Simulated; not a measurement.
Crystal: TaSe2.

```
CELL_PARAMETERS angstrom
3.50985 0.00000 0.00000
-1.75492 3.03962 0.00000
0.00000 0.00000 6.59960
ATOMIC_POSITIONS crystal
Ta 0.00000 0.00000 0.00000
Se 0.33333 0.66667 0.24661
Se 0.66667 0.33333 0.75339
```

The cell is a database's computed one.

Base run:

| Quantity | Value |
| --- | --- |
| Program | unnamed code |
| Functional | LDA |
| Potentials or basis | built-in PAW |
| Cutoff | 420 eV (not typed: the program's choice for these potentials) |
| k mesh | 9 × 9 × 4 |
| Occupations | fermi-dirac, width 0.05 eV |
| Spin | no spin polarisation |

Its results: band gap on the k mesh none (metal or under the smearing width); pressure -5.0 GPa; largest force 0.202 eV/Å.

Problem. The run is repeated on the same cell with these changes: functional from LDA to PBE; potentials or basis from built-in PAW to built-in PAW earlier set; cutoff from 420 eV (not typed: the program's choice for these potentials) to 580 eV (not typed: the program's choice for these potentials); valence electrons from 45 to 59. What comes out?

Solution. Band gap on the k mesh none (metal or under the smearing width); pressure 1.3 GPa; largest force 0.312 eV/Å.

Caveats: spin-orbit coupling is left out, which moves the levels of the heavy elements; the PAW data sets come from PBE, with cores solved anew for the run's functional, which leaves a small shift of forces and pressure (some runs); this functional lacks dispersion, which binds the layers, so the pressure and a relaxed spacing across them are unreliable (some runs).

Wall times with 3 atoms in the input: LDA band structure, 6.8 s; PBE band structure, 11 s. They ran on 2 threads of Arm Neoverse V2. Launch command: `dft run input.yaml --threads 2 --pin off --max-ram 5120MiB --backend cpu --events-out ev --progress --plain --runs-dir out`. This isn't a like-for-like benchmark. The hosts were shared, so the times are rough. The program was a development build.
